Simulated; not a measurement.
Field gradients of AsH₃OF₆ from run to run

Cell of run 1: a computed structure from the Materials Project (it need not be an observed phase), taken as it stands.

```cif
data_AsH3OF6
_symmetry_space_group_name_H-M 'P-1'
_symmetry_Int_Tables_number 2
_cell_length_a 4.8202
_cell_length_b 6.3476
_cell_length_c 7.5289
_cell_angle_alpha 86.030
_cell_angle_beta 84.833
_cell_angle_gamma 80.073
loop_
_atom_site_label
_atom_site_type_symbol
_atom_site_symmetry_multiplicity
_atom_site_Wyckoff_symbol
_atom_site_fract_x
_atom_site_fract_y
_atom_site_fract_z
H1 H 2 i 0.0961 0.3719 0.7256
H3 H 2 i 0.0395 0.1362 0.6742
H5 H 2 i 0.8728 0.2489 0.8517
As As 2 i 0.4505 0.7656 0.7561
O O 2 i 0.9562 0.2740 0.7281
F11 F 2 i 0.3318 0.5222 0.7376
F13 F 2 i 0.1807 0.8939 0.6225
F15 F 2 i 0.2043 0.8172 0.9424
F17 F 2 i 0.5509 0.0118 0.7744
F19 F 2 i 0.7024 0.6387 0.8943
F21 F 2 i 0.6780 0.7152 0.5680
```

One atom of each set is listed.

All runs are DFT with the program (plane waves and PAW, scalar-relativistic unless spin–orbit coupling is named, Γ-centred meshes, Fermi–Dirac smearing where given) in this cell.

Run 1: PBE, atoms as given; 420 eV, 5×4×3 k-points, smearing 0.02 eV.
Run 2: r2SCAN, atoms as given; 500 eV, 5×4×3 k-points, smearing 0.02 eV.
Run 3: PBE, gradients read without the response of the cores, atoms as given; 420 eV, 5×4×3 k-points, smearing 0.02 eV.

| run | F11 V_zz (η) | F15 V_zz (η) | F17 V_zz (η) | F19 V_zz (η) | F21 V_zz (η) |
| --- | --- | --- | --- | --- | --- |
| 1 | 20.5 (0.07) | 19.66 (0.13) | 20.1 (0.05) | 20.4 (0.03) | 20.6 (0.02) |
| 2 | ? | ? | ? | ? | ? |
| 3 | 21.0 (0.07) | 20.1 (0.13) | 20.6 (0.05) | 20.8 (0.03) | 21.1 (0.02) |

V_zz in 10²¹ V/m²; 5 of the 11 sets of like atoms are followed.

(1) Estimate the row of run 2.

## Answers

(1) F11: 20.8 (0.07); F15: 19.89 (0.13); F17: 20.4 (0.05); F19: 20.6 (0.02); F21: 20.9 (0.03). It lies nearest to run 3, from whose tensors on these sites it differs by 0.26 at most (largest principal value of the difference, on F15). Taken one at a time, the response of the cores moves the tensors on these sites by up to 0.47 (largest principal value of the change, on F21), the functional (r2SCAN with its higher cutoff) by 0.31 (F21).

In runs 1, 3 the atoms aren't at the calculated equilibrium (largest force 0.55, 0.55 eV/Å). The cell isn't the equilibrium one in runs 1, 3 (calculated pressure 6, 6 GPa), and the entry's cell may itself be off.

Time and hardware: 3 timed runs behind this (inputs of 22 atoms) took 45 to 81 s of wall time each, on one thread of AMD EPYC 7R43 (Zen 3). Launch command: `dft run input.yaml --threads 1 --pin off --max-ram 2560MiB --backend cpu --events-out ev --progress --plain --runs-dir out`. The hosts were shared, so the times are rough. The program was a development build.
